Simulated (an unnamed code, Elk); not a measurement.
Given: the input of a run of the unnamed code on AlPt. Atoms were shifted at random by some hundredths of an Å from the given cell, which wasn't relaxed again for these runs. The cell comes from a database or a generator and needn't be the stable form of this composition.

input.yaml

```yaml
crystal:
  lattice:
    - [3.091546, 0.0, 0.0]
    - [0.0, 3.091546, 0.0]
    - [0.0, 0.0, 3.091546]
  atoms:
    - { symbol: Pt, position: [0.506285, 0.519695, 0.490674] }
    - { symbol: Al, position: [-0.000984, -0.005282, 0.003854] }
kpoints:
  mp_grid: { grid: [9, 9, 9] }
scf:
  occupations: { method: fermi_dirac, width: 0.05 }
hamiltonian:
  xc: pbesol
  pseudopotentials: { kind: all_electron, lapw: { basis_error: 0.001 } }
output:
  forces: true
  stress: true
  eigenvalues: true
  populations: true
```

Potentials or basis: all-electron LAPW, scalar-relativistic.

The run is started by

```console
$ dft run input.yaml --threads 1 --pin off --max-ram 3072MiB --backend cpu --events-out ev --progress --plain --runs-dir out
```

Problem. Set up the same calculation for Elk 11.2.3 (patched build). Potentials or basis there: all-electron APW+lo, large basis.

Solution. As run (cutoffs and basis follow the program's own potentials, and thresholds, step limits or extra output files can differ):

Contents of elk.in:

```
tasks
  0

xctype
  22

rgkmax
  10.0

gmaxvr
  20.0

lmaxapw
  10

lmaxo
  10

nrmtscf
  1.5

nxlo
  2

lorbcnd
  .true.

nempty
  8

epspot
  1e-06

epsengy
  1e-05

maxscl
  120

stype
  3

swidth
  0.001837466

tforce
  .true.

sppath
  './'

avec
  5.84217524168 0.00000000000 0.00000000000
  0.00000000000 5.84217524168 0.00000000000
  0.00000000000 0.00000000000 5.84217524168

atoms
  2
  'Pt.in'
  1
  0.5062850000 0.5196950000 0.4906740000   0.000 0.000 0.000
  'Al.in'
  1
  -0.0009840000 -0.0052820000 0.0038540000   0.000 0.000 0.000

ngridk
  9 9 9
```

Contents of Pt.in:

```
 'Pt'                                       : spsymb
 'platinum'                                 : spname
  -78.0000                                  : spzn
   355605.4401                              : spmass
  0.226455E-06    2.5700    42.0382    700    : rminsp, rmt, rmaxsp, nrmt
  22                                        : nstsp
   1   0   1   2.00000  T                   : nsp, lsp, ksp, occsp, spcore
   2   0   1   2.00000  T
   2   1   1   2.00000  T
   2   1   2   4.00000  T
   3   0   1   2.00000  T
   3   1   1   2.00000  T
   3   1   2   4.00000  T
   3   2   2   4.00000  T
   3   2   3   6.00000  T
   4   0   1   2.00000  T
   4   1   1   2.00000  T
   4   1   2   4.00000  T
   4   2   2   4.00000  T
   4   2   3   6.00000  T
   4   3   3   6.00000  F
   4   3   4   8.00000  F
   5   0   1   2.00000  T
   5   1   1   2.00000  F
   5   1   2   4.00000  F
   5   2   2   4.00000  F
   5   2   3   5.00000  F
   6   0   1   1.00000  F
   1                                        : apword
    0.1500   0  F                           : apwe0, apwdm, apwve
   0                                        : nlx
   7                                        : nlorb
   0   2                                    : lorbl, lorbord
    0.1500   0  F                           : lorbe0, lorbdm, lorbve
    0.1500   1  F
   1   2                                    : lorbl, lorbord
    0.1500   0  F                           : lorbe0, lorbdm, lorbve
    0.1500   1  F
   2   2                                    : lorbl, lorbord
    0.1500   0  F                           : lorbe0, lorbdm, lorbve
    0.1500   1  F
   3   2                                    : lorbl, lorbord
    0.1500   0  F                           : lorbe0, lorbdm, lorbve
    0.1500   1  F
   3   2                                    : lorbl, lorbord
    0.1500   0  F                           : lorbe0, lorbdm, lorbve
   -2.5235   0  T
   1   2                                    : lorbl, lorbord
    0.1500   0  F                           : lorbe0, lorbdm, lorbve
   -1.9151   0  T
   2   2                                    : lorbl, lorbord
    0.1500   0  F                           : lorbe0, lorbdm, lorbve
   -0.2143   0  T
```

Contents of Al.in:

```
 'Al'                                       : spsymb
 'aluminium'                                : spname
  -13.0000                                  : spzn
   49184.33496                              : spmass
  0.554700E-06    2.0200    55.3437    400    : rminsp, rmt, rmaxsp, nrmt
   6                                        : nstsp
   1   0   1   2.00000  T                   : nsp, lsp, ksp, occsp, spcore
   2   0   1   2.00000  T
   2   1   1   2.00000  F
   2   1   2   4.00000  F
   3   0   1   2.00000  F
   3   1   1   1.00000  F
   1                                        : apword
    0.1500   0  F                           : apwe0, apwdm, apwve
   0                                        : nlx
  4    : nlorb
   0   2                                    : lorbl, lorbord
    0.1500   0  F                           : lorbe0, lorbdm, lorbve
    0.1500   1  F
   1   2                                    : lorbl, lorbord
    0.1500   0  F                           : lorbe0, lorbdm, lorbve
    0.1500   1  F
   1   2                                    : lorbl, lorbord
    0.1500   0  F                           : lorbe0, lorbdm, lorbve
   -2.5562   0  T
   2   2
    0.3000   0  F
    0.3000   1  F
```

Potentials or basis: APW+lo converged.

Command:

```sh
$ OMP_NUM_THREADS=2 elk
```

Both were run:

|  | unnamed code | Elk |
| --- | --- | --- |
| Largest force | 0.328 eV/Å | 0.329 eV/Å |

Where the unnamed code's input types no cutoff or centring, it takes its own default and a Γ-centred mesh.

Wall time with 2 atoms in the input: PBEsol single point in the unnamed code, 2.5 min on one thread of Arm Neoverse V1. Time covers all that its run computed. The hosts were shared, and the unnamed code was a development build.
